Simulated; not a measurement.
# AlCu (P-1): equation of state, part 2 of 2

Earlier steps stand in the parts before.

## Step 8: Single point, PBE, 14.46 Å³/atom (volume scaled by 1.06)

input.yaml

```yaml
crystal:
  lattice:
    - [4.1352659916, 0.0, 0.0]
    - [2.0497323274, 6.1040770378, 0.0]
    - [2.0609480258, 2.1302970735, 5.7270337067]
  atoms:
    - { symbol: Cu, position: [0.10904642, 0.22745456, 0.55437464] }
    - { symbol: Cu, position: [0.89095358, 0.77254544, 0.44562536] }
    - { symbol: Cu, position: [0.26030279, 0.75849304, 0.72416837] }
    - { symbol: Cu, position: [0.73969721, 0.24150696, 0.27583163] }
    - { symbol: Cu, position: [0.0, 0.0, 0.0] }
    - { symbol: Al, position: [0.37683209, 0.00622908, 0.23940829] }
    - { symbol: Al, position: [0.62316791, 0.99377092, 0.76059171] }
    - { symbol: Al, position: [0.15485029, 0.53951644, 0.15042259] }
    - { symbol: Al, position: [0.84514971, 0.46048356, 0.84957741] }
    - { symbol: Al, position: [0.5, 0.5, 0.5] }
hamiltonian:
  xc: pbe
  pseudopotentials: { kind: paw }
kpoints:
  mp_grid: { grid: [7, 5, 5] }
scf:
  occupations: { method: fermi_dirac, width: 0.05 }
output:
  forces: true
  stress: true
  eigenvalues: true
  write_density: true
  write_potential: true
  elf: true
  volumetric_format: npy
```

Potentials or basis: built-in PAW.

Command:

```bash
$ dft run input.yaml --threads 4 --pin off --max-ram 11264MiB --backend cpu --events-out ev --progress --plain --runs-dir out
```

The program printed:

```text
Warning: RAYON_NUM_THREADS=4 ignored (pool sized by the plan → 4); use --threads N
Engine: dft, aarch64-unknown-linux-gnu
Pseudopotentials: kind: paw
Pseudopotential: Cu, paw, valence charge 19, recommended cutoff 420 eV (normal), Cu.paw
Pseudopotential: Al, paw, valence charge 3, recommended cutoff 420 eV (normal), Al.paw
Functional definition: PBE
  parameter kappa = 0.804
  parameter beta = 0.06672455060314922
  exchange = pbe_x(kappa = kappa, mu = beta*pi^2/3)
  correlation = pbe_c(beta = beta)
Crystal: 10 atoms, lattice volume = 144.562 Å³
Basis set: ecut = 420 eV, 2821 PW (Γ), exchange–correlation on 60×90×90 points (8 copies of the dense FFT grid, shifted against one another)
Bands: 66, of which v1, the nominal top of the filled ones, is band 55 counted from 1 (54 counted from 0)
Symmetry: 2 space group operations
Space group: P-1 (ITA 2), of the structure as read, at distance tolerance 5.2e-5 Å
k-points: 88 of 175
[... 28 lines left out ...]
  E_band       = -2281.479317
  E_kinetic    = 1611.541091
  E_local      = -28529.381270  (includes V_loc(G=0)·N_el)
  E_nonlocal   = 1980.974992
  E_hartree    = 12816.030082
  E_xc         = -648.757245
  E_vxc        = -725.873053  (∫ρ·V_xc dr)
  E_paw        = -10636.207097  (= ΣΔE_a)
  E_vpaw       = -2250.790228  (= ΣTr[D̂ρ^β])
  E_aug_tail   = 0.001390  (compensation charges beyond the density's cutoff)
  E_ewald      = -12409.740248
  E_smearing   = -0.018427  (= −TS)
  E_closure    = -0.000000  (closes the sum)
  Σ components = -35815.556731   (vs F -35815.556731, Δ=0.00e0)
--- Forces (eV/Å), atoms counted from 1 ---
  atom   1  Cu     0.00148935     0.01689748    -0.00796316
  atom   2  Cu    -0.00148935    -0.01689748     0.00796316
  atom   3  Cu    -0.03752345     0.01479584     0.04426243
  atom   4  Cu     0.03752345    -0.01479584    -0.04426243
  atom   5  Cu     0.00000000     0.00000000     0.00000000
  atom   6  Al    -0.00146807     0.00014432    -0.02193099
  atom   7  Al     0.00146807    -0.00014432     0.02193099
  atom   8  Al    -0.01257737    -0.02085040    -0.02289218
  atom   9  Al     0.01257737     0.02085040     0.02289218
  atom  10  Al     0.00000000     0.00000000     0.00000000
  max |Σ_I F_I| component: 0.00e0 eV/Å
--- Stress (GPa, compression-positive) ---
       -2.417062       0.101212      -0.152875
        0.101212      -2.516204      -0.261401
       -0.152875      -0.261401      -3.142609
  P = ⅓ Tr σ = -2.6920 GPa (-26.920 kbar)
--- Band table (eV; the first three rows and the last of 88) ---
  k-point 0: bands = ["-102.1191", "-102.1191", "-102.0370", "-102.0370", "-101.9709", "-59.5069", "-59.5059", "-59.4690", "-59.4685", "-59.4572", "-59.4569", "-59.4222", "-59.4216", "-59.3991", "-59.3968", "-59.3780", "-59.3738", "-59.3731", "-59.3119", "-59.2919", "0.9336", "4.9259", "4.9615", "5.1799", "5.3088", "6.0699", "6.1929", "6.7378", "6.8147", "6.9681", "7.0400", "7.1186", "7.1687", "7.2260", "7.3468", "7.4844", "7.5648", "7.5810", "7.6489", "7.6715", "7.8453", "7.8516", "7.9569", "8.0237", "8.0893", "8.1405", "8.3529", "8.4055", "8.6629", "8.8731", "8.9913", "9.3228", "11.0638", "11.3321", "12.4860", "12.7000", "12.7651", "13.4427", "13.5515", "13.6636", "14.6118", "15.1618", "17.3931", "17.5194", "17.6736", "17.7276"]
  k-point 1: bands = ["-102.1191", "-102.1191", "-102.0370", "-102.0370", "-101.9709", "-59.5070", "-59.5057", "-59.4690", "-59.4684", "-59.4572", "-59.4569", "-59.4222", "-59.4216", "-59.3992", "-59.3966", "-59.3780", "-59.3739", "-59.3730", "-59.3120", "-59.2918", "1.1102", "3.7759", "4.6957", "5.3643", "5.8033", "6.2484", "6.4602", "6.7811", "6.8696", "7.0089", "7.1147", "7.1538", "7.1736", "7.1742", "7.3354", "7.4122", "7.4299", "7.5137", "7.7521", "7.8351", "7.8515", "7.8539", "8.0312", "8.1145", "8.1596", "8.1963", "8.3172", "8.3568", "8.6048", "8.8559", "9.3121", "9.8743", "10.7014", "11.5766", "11.7548", "12.3004", "12.5868", "13.3431", "13.5322", "14.4271", "15.2384", "15.5003", "16.1851", "16.3064", "16.5885", "16.9659"]
  k-point 2: bands = ["-102.1191", "-102.1191", "-102.0370", "-102.0370", "-101.9708", "-59.5073", "-59.5056", "-59.4691", "-59.4684", "-59.4572", "-59.4569", "-59.4222", "-59.4216", "-59.3994", "-59.3963", "-59.3780", "-59.3740", "-59.3729", "-59.3121", "-59.2918", "1.6035", "2.6603", "4.5022", "5.1104", "6.2219", "6.4532", "6.5664", "6.9004", "7.0480", "7.0692", "7.0931", "7.1244", "7.1893", "7.1934", "7.2825", "7.3467", "7.4434", "7.5364", "7.6934", "7.8241", "7.9497", "8.0244", "8.0559", "8.1431", "8.2262", "8.2529", "8.3590", "8.3626", "8.5502", "8.8549", "10.4633", "10.5651", "10.7825", "10.9624", "11.0437", "12.4036", "13.1146", "13.2066", "13.2566", "13.5730", "14.5420", "14.6747", "15.5334", "15.9258", "16.9831", "17.1265"]
  k-point 87: bands = ["-102.1191", "-102.1191", "-102.0371", "-102.0370", "-101.9709", "-59.5075", "-59.5061", "-59.4679", "-59.4677", "-59.4577", "-59.4576", "-59.4227", "-59.4226", "-59.3985", "-59.3964", "-59.3781", "-59.3737", "-59.3727", "-59.3121", "-59.2918", "3.4557", "3.7428", "4.3420", "5.1035", "5.3389", "6.2675", "6.4265", "6.6712", "6.7879", "6.9548", "7.0557", "7.1947", "7.2419", "7.3520", "7.3930", "7.5646", "7.6437", "7.6843", "7.7139", "7.7301", "7.8076", "7.8870", "7.9415", "8.0701", "8.1282", "8.2260", "8.2648", "8.3079", "8.3390", "8.3900", "9.0036", "9.2527", "9.5281", "9.7668", "10.3897", "10.6899", "11.8877", "12.7619", "13.6869", "13.7897", "15.1895", "16.2040", "16.5304", "16.6518", "16.9282", "17.1652"]
```

rho_z.tsv:

```text
# z_ang	rho[e/angstrom^3]
# format = dft-planar-average/11
# lattice	4.135265992	0.000000000	0.000000000
# lattice	2.049732327	6.104077038	0.000000000
# lattice	2.060948026	2.130297073	5.727033707
# sites	10
# site	29	2.059694237	2.569382830	3.174922249
# site	29	6.186252108	5.664991281	2.552111457
# site	29	4.123602352	6.172593708	4.147336664
# site	29	4.122343993	2.061780403	1.579697042
# site	29	0.000000000	0.000000000	0.000000000
# site	13	2.064476916	0.548033564	1.371099346
# site	13	6.181469429	7.686340548	4.355934360
# site	13	2.056224566	3.613694716	0.861475243
# site	13	6.189721779	4.620679395	4.865558464
# site	13	4.122973172	4.117187056	2.863516853
0.000000	1.176135e0
0.143302	1.046057e0
0.286605	7.600462e-1
0.429907	4.959110e-1
0.573210	3.318175e-1
0.716512	2.521393e-1
0.859815	2.249287e-1
1.003117	2.375718e-1
1.146420	2.956264e-1
1.289722	4.246031e-1
1.433025	6.548892e-1
1.576327	9.560450e-1
1.719630	1.181086e0
1.862932	1.169931e0
2.006235	9.477648e-1
2.149537	7.006352e-1
2.292840	5.781804e-1
2.436142	6.292370e-1
2.579445	8.404323e-1
2.722747	1.119776e0
2.866049	1.290435e0
3.009352	1.254774e0
3.152654	1.140765e0
3.295957	1.140765e0
3.439259	1.254774e0
3.582562	1.290435e0
3.725864	1.119776e0
3.869167	8.404323e-1
4.012469	6.292370e-1
4.155772	5.781804e-1
4.299074	7.006352e-1
4.442377	9.477648e-1
4.585679	1.169931e0
4.728982	1.181086e0
4.872284	9.560450e-1
5.015587	6.548892e-1
5.158889	4.246031e-1
5.302191	2.956264e-1
5.445494	2.375718e-1
5.588796	2.249287e-1
5.732099	2.521393e-1
5.875401	3.318175e-1
6.018704	4.959110e-1
6.162006	7.600462e-1
6.305309	1.046057e0
```

It took 21 s on 4 threads of Arm Neoverse V1, shared host; peak memory 0.91 GiB.

Results:

- Free energy: -35815.5567 eV
- Pressure: -2.7 GPa
- Largest force: 0.060 eV/Å
- Band gap on the k mesh: none (metal or under the smearing width)

## Step 9: Equation of state, PBE

Potentials or basis: built-in PAW.

No new run: the results of the series are fitted here.

Results:

- Equilibrium volume: 14.10 Å³/atom
- Bulk modulus at fixed shape and positions: 115 GPa
- Pressure derivative of the bulk modulus: 4.6

Energy against volume, from the lowest point:
```csv
volume (Å³/atom),energy (meV/atom)
12.820,49.59
13.092,29.48
13.365,15.02
13.638,5.62
13.911,0.77
14.183,0.00
14.456,2.88
```

Caveat: the cell was scaled at fixed shape and fractional positions, which overstates the stiffness of a crystal with free parameters, most of all of layers and chains.
